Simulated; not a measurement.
**Strain and the gap of ZrO2 (P4_2/mnm)**

ZrO2 (P4_2/mnm) from a database of computed structures, relaxed with r2SCAN in a PAW code. Space group P4_2/mnm (No. 136), tetragonal; conventional cell a = 4.868 Å, c = 3.257 Å, 12.86 Å³ an atom. Zr has 6 O at 2.10–2.11 Å; O has 3 Zr at 2.10–2.11 Å.

The axes x, y and z are those of this cell:
```
CELL_PARAMETERS angstrom
4.86778 0.00000 0.00000
0.00000 4.86778 0.00000
0.00000 0.00000 3.25719
ATOMIC_POSITIONS crystal
Zr 0.00000 0.00000 0.00000
Zr 0.50000 0.50000 0.50000
O 0.69423 0.30577 0.00000
O 0.19423 0.19423 0.50000
O 0.80577 0.80577 0.50000
O 0.30577 0.69423 0.00000
```

Unstrained: With PBE the valence top lies at Γ and the conduction bottom at R, 3.619 eV higher; the smallest vertical gap, at Γ, is 3.629 eV. Least and direct gap differ so little that the kind isn't settled. A second conduction valley, at Γ, lies only 11 meV higher, so their order isn't settled. With r2SCAN the gap is 4.128 eV and direct, at Γ. A second conduction valley, at R, lies only 9 meV higher, so their order isn't settled. With HSE06 the valence top lies at Γ and the conduction bottom at R, 5.209 eV higher; the smallest vertical gap, at Γ, is 5.228 eV. Least and direct gap differ so little that the kind isn't settled. A second conduction valley, at Γ, lies only 19 meV higher, so their order isn't settled. Meshes: PBE 6×6×8, r2SCAN 6×6×8, HSE06 4×4×4. Strains are changes of length per length. After each strain the atoms were relaxed again with r2SCAN within the symmetry that the strain leaves, so tilts or polar shifts that break it weren't tested; points keep the names that they have in the unstrained zone. (Simulation; spin polarisation is off.)

Changes of the least gap in eV (an overlap counts as a negative gap):

| strain | volume change (%) | space group | PBE | r2SCAN | HSE06 | energy rise, r2SCAN (meV/atom) |
| --- | --- | --- | --- | --- | --- | --- |
| uniaxial +2.06 % along x | +2.1 | Pnnm | -0.100 | -0.099 | -0.111 | 4.3 |
| isotropic -3.97 % on every length | -11.4 | P4_2/mnm | +0.389 | +0.406 | +0.434 | 141.1 |
| uniaxial +3.29 % along z | +3.3 | P4_2/mnm | -0.144 | -0.164 | -0.155 | 19.1 |

Uniaxial +2.06 % along x, other directions held. r2SCAN: the gap goes from 4.128 to 4.029 eV (-0.099 eV); the edges move from Γ to Γ → R [(1/2, 0, 1/2)]; the R points, equivalent before, split by 72 meV, and the conduction bottom lies at those like (1/2, 0, 1/2). HSE06: the gap goes from 5.209 to 5.098 eV (-0.111 eV); the R points, equivalent before, split by 78 meV, and the conduction bottom lies at those like (1/2, 0, 1/2). Stress change with r2SCAN, compression positive: xx -5.18, yy -3.52, zz -2.92 GPa.

Isotropic -3.97 % on every length. HSE06: the gap goes from 5.209 to 5.643 eV (+0.434 eV); the edges move from Γ → R to Γ; least and direct gap lie within 0.04 eV, so its kind isn't settled. Stress change with r2SCAN, compression positive: xx +31.48, yy +31.48, zz +39.46 GPa.

Uniaxial +3.29 % along z, other directions held. HSE06: the gap goes from 5.209 to 5.054 eV (-0.155 eV); the edges move from Γ → R to Γ; least and direct gap lie within 0.04 eV, so its kind isn't settled. Stress change with r2SCAN, compression positive: xx -4.55, yy -4.55, zz -13.99 GPa.

The meshes of the hybrids are coarse, so their gaps aren't converged to the digits shown.

Wall time of the runs with 6 atoms in the input: PBE single point (4 runs), 2 to 3.6 s each; r2SCAN single point (4 runs), 4.9 to 7.2 s each; HSE06 single point (4 runs), 32 to 48 s each. They ran on 4 threads of Arm Neoverse V2. Launch command: `dft run input.yaml --threads 4 --pin off --max-ram 4608MiB --backend cpu --events-out ev --progress --plain --runs-dir out`. The times give a sense of scale, and aren't a controlled comparison. The hosts were shared, so the times are rough. The program was a development build.
